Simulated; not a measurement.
Predict the output of the script below (the Python package of the program (0.2.0)).

`casn_edit.py`
```python
# -*- coding: utf-8 -*-
import warnings

import dft as az
from tabulate import tabulate

config = {
    "kspacing": 0.32,
    "filling": "fermi_dirac",
    "sigma": 0.15,
    "xc": "PBEsol",
}


def main():
    warnings.simplefilter("ignore", az.DeckWarning)

    structure = (
        az.Lattice.from_parameters(4.827517, 11.507303, 4.38321, alpha=90, beta=90, gamma=90)
        .space_group(63, hermann_mauguin="Cmcm")
        .atom("Ca", [0.5, 0.366686, 0.75])
        .atom("Sn", [0.5, 0.084346, 0.75])
        .primitive()
    )

    calculation = structure.calculation()
    calculation = calculation.kpoints(spacing=config["kspacing"]).pseudopotentials("paw")
    calculation = calculation.occupations(config["filling"], width=config["sigma"])
    calculation = calculation.functional(config["xc"]).band_table()
    typed = calculation.input()
    rows = []
    for value in [4, 6, 9]:
        edited = typed.set(az.key.basis.ecutrho_ratio, value)
        data = az.Session.from_dict(edited).plan().execute().report
        rows.append((value, data["free_energy_ev"], data["n_iterations"], len(data["eigenvalues_ev"][0]) if "eigenvalues_ev" in data else 0))
    print(tabulate(rows, headers=["density ratio", "F eV", "iterations", "bands listed"], floatfmt=".4f", tablefmt="github"))


if __name__ == "__main__":
    main()
```

```console
$ python casn_edit.py
|   density ratio |        F eV |   iterations |   bands listed |
|-----------------|-------------|--------------|----------------|
|               4 | -15489.8387 |            7 |             30 |
|               6 | -15489.8387 |            7 |             30 |
|               9 | -15489.8387 |            7 |             30 |
```

Reading the output:
- Total energies depend on the potentials; only differences at equal settings carry meaning. A total without «per atom» is that of the whole cell that was run.
- For a metal this k-point mesh is coarse: on a finer one energies can move by several to tens of meV an atom and pressures by half a GPa or more, differences at one mesh by less.
- A Fermi-Dirac width this large means warm electrons, whose thermal share enters the free energy.
- This cell is a computed structure, which may not be the phase found in nature.
- It ran for 11 s on 1 thread of Intel(R) Xeon(R) Platinum 8488C (Sapphire Rapids) (shared host), peak memory 0.57 GiB.
